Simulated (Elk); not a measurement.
# PrN: Fourier components of the all-electron density

```
CELL_PARAMETERS angstrom
0.00000 2.60663 2.60663
2.60663 0.00000 2.60663
2.60663 2.60663 0.00000
ATOMIC_POSITIONS crystal
Pr 0.50000 0.50000 0.50000
N 0.00000 0.00000 0.00000
```

Atoms are numbered in the order listed.

The cell is the one relaxed in the Materials Project (mp-343), not relaxed further here; entries there can be hypothetical.

Semilocal functionals without a Hubbard term describe localised f shells poorly; where the shell is localised, the real material differs.

Runs of this kind can end on a higher state of the open shell or of the magnetic order, so this needn't be the ground state of the method.

No spin–orbit coupling, which matters for the heavy atoms here.

The calculation used DFT, PBE, all-electron APW+lo, Dirac cores, scalar-relativistic bands in Elk 11.2.3 with local patches.

Sampling and basis: a Γ-centred 11×11×11 k mesh, Fermi–Dirac smearing of 0.0816 eV, R·Kmax = 8 on the mean sphere radius, lmax = 10, spin-polarised from start moments Pr1 up, ending with a cell moment of 1.95 μB; no run of a second program bears this one out, and levels, gaps and moments can depend on Elk's basis and start.

|F| is in electrons for the cell listed above (2 atoms), for atoms at rest (no thermal factor, no anomalous dispersion); h k l refer to that cell's reciprocal vectors, one member of each set of equal d and |F|.

```tsv
h k l	count	d (Å)	sin θ/λ (1/Å)	F modulus (e)
1 0 0	8	3.0099	0.166	44.11
1 0 1	6	2.6066	0.192	?
1 0 -1	12	1.8432	0.271	?
2 1 2	24	1.5719	0.318	?
0 2 0	8	1.5049	0.332	42.11
2 0 2	6	1.3033	0.384	39.10
0 2 -1	24	1.1960	0.418	32.82
2 -1 1	24	1.1657	0.429	36.81
3 2 3	24	1.0642	0.470	35.01
3 0 0	8	1.0033	0.498	29.99
1 -2 -2	24	1.0033	0.498	29.88
4 2 2	12	0.9216	0.543	32.07
1 2 -2	48	0.8812	0.567	27.65
3 3 4	24	0.8689	0.575	30.95
3 0 3	6	0.8689	0.575	30.87
1 3 4	24	0.8243	0.607	29.82
0 4 1	24	0.7950	0.629	25.87
4 2 4	24	0.7859	0.636	28.89
0 0 4	8	0.7525	0.664	28.12
4 0 3	24	0.7300	0.685	24.24
```

Problem. Fill in the row 1 0 1.

Solution. |F| = 52.80 e.

Problem. Fill in the row 2 1 2.

Solution. |F| = 37.01 e.

Problem. Fill in the row 1 0 -1.

Solution. |F| = 46.26 e.

Problem. What is F(000)?

Solution. The number of electrons in the cell, 66.

Cost: the Elk run behind this (2 atoms in its input) took 4.7 min (wall time) on one thread (processor not recorded).
